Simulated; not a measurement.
# SrO: the effect of functional

The system is SrO.

```
CELL_PARAMETERS angstrom
3.57682 0.00000 0.00000
-1.78841 3.09762 0.00000
0.00000 0.00000 6.25848
ATOMIC_POSITIONS crystal
Sr 0.66667 0.33333 0.75000
Sr 0.33333 0.66667 0.25000
O 0.00000 0.00000 0.50000
O 0.00000 0.00000 0.00000
```

Measurements of this composition are mostly on another form, of space group No. 225.

The cell isn't the ideal one: volume scaled by 1.02.

Alike in all runs:

```yaml
Program: an electronic-structure code
Task: single point
Potentials_or_basis: all-electron LAPW, scalar-relativistic
Cutoff: 196 eV (chosen from the basis error)
Basis_error_allowed: 0.002 eV/atom
k_mesh: 9 × 9 × 5
Occupations: fermi-dirac, width 0.05 eV
Spin: no spin polarisation
```

```tsv
functional	gap on the mesh (eV)	pressure (GPa)
LDA	?	?
PBEsol	2.83	-3.9
r2SCAN	3.54	-2.1
```

**Question.** What does the run with functional LDA give?

**Answer.** gap on the mesh 2.76 eV; pressure -7.0 GPa.

Caveats: an odd mesh through Γ misses points on the zone boundary, where band edges often lie.

Runs at the PBE level aren't shown here.

Wall time of the runs with 4 atoms in the input: LDA single point, 10 s; PBEsol single point, 14 s; r2SCAN single point, 16 s. They ran on 2 threads of Intel Xeon at 2.7 GHz. Each time covers all that its run computed. The hosts were shared, so the times are rough. The program was a development build.
